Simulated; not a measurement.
Sb, DFT, r2SCAN, PAW with the program's default frozen-core files, scalar-relativistic, run on 1 thread of Intel(R) Xeon(R) Platinum 8488C (Sapphire Rapids) on a shared host.

Structure from Materials Project entry mp-80 (possibly hypothetical), not relaxed further. The listed cell was then made from it by scaling, straining or moving an atom.

Command: `dft run input.yaml --threads 1 --pin off --max-ram 2048MiB --backend cpu --events-out ev --progress --plain --runs-dir out`

```yaml
crystal:
  lattice:
    - [3.3263417377, 0.0, 0.0]
    - [-1.6631708689, 2.8806964465, 0.0]
    - [0.0, 0.0, 5.4241907401]
  atoms:
    - { symbol: Sb, position: [0.3333333333, 0.6666666667, 0.25] }
    - { symbol: Sb, position: [0.6666666667, 0.3333333333, 0.75] }
kpoints:
  mp_grid: { grid: [13, 13, 7] }
scf:
  occupations: { method: fermi_dirac, width: 0.05 }
hamiltonian:
  xc: r2scan
  pseudopotentials: { kind: paw }
output:
  forces: true
  stress: true
  eigenvalues: true
  efg: { contact_densities: true }
```

Question: How large is the problem that the program sets up?

Answer: 84 irreducible k-points, 1315 plane waves at Γ, 19 bands.

Question: Estimate the wall time and the peak memory.

Answer: 6.5 s of wall time for 6 SCF iterations, with a peak of 0.55 GiB. Times on shared machines scatter by tens of per cent.

Question: And the same cell and mesh by LAPW (all electrons), asked for forces, stress, eigenvalues, on the same hardware?

Answer: 18 s, peak memory 0.56 GiB.
